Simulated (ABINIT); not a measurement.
A run of ABINIT 10.8.3 (patched build) is set up as follows.

Contents of run.abi:

```
pp_dirpath "./"
pseudos "Tb.GGA_PBE-JTH.xml, O.GGA_PBE-JTH.xml"

acell 3*1.0
rprim
     0.0000000000     4.9321851853     4.9321851853
     4.9321851853     0.0000000000     4.9321851853
     4.9321851853     4.9321851853     0.0000000000
ntypat 2
znucl 65 8
natom 3
typat 1 2 2
xred
     0.0000000000     0.0000000000     0.0000000000
     0.7500000000     0.7500000000     0.7500000000
     0.2500000000     0.2500000000     0.2500000000

ecut 23.0
pawecutdg 45.0
pawxcdev 0

kptopt 1
ngkpt 9 9 9
nshiftk 1
shiftk 0.0 0.0 0.0

ixc -116133

nband 24
occopt 3
tsmear 0.05 eV

nsppol 2
spinat
     0.0000000000     0.0000000000     7.0000000000
     0.0000000000     0.0000000000     0.0000000000
     0.0000000000     0.0000000000     0.0000000000

nstep 100
tolvrs 1.0e-9

iomode 3
prtwf 0
prtden 0
prteig 0
prtebands 0
```

Potentials or basis: JTH PAW PBE v2.0.

Run with:

```bash
$ mpirun --bind-to none -np 4 abinit run.abi > log 2>&1
```

Q: Predict the net moment.

A: 6.99 μB per cell.

Q: Predict the band gap on the k mesh.

A: 0.27 eV, indirect (least direct gap 0.33 eV).

Q: Estimate the site moments.

A: Tb +6.28; O +0.28 μB.

Q: Predict the pressure.

A: 10.8 GPa.

Caveat: the magnetic or orbital state may not be the lowest; the PAW data sets were made with another functional, which shifts forces and pressure a little; spin-orbit coupling is left out, which moves the levels of the heavy elements; an odd mesh through Γ misses points on the zone boundary, where band edges often lie; without U or exact exchange the f levels are misplaced, which can shift volumes.

The PBEsol single point behind this (3 atoms in its input) took 2 min of wall time on 4 MPI ranks of AMD EPYC 7R43 (Zen 3). The host was shared with other jobs, which can slow a run.
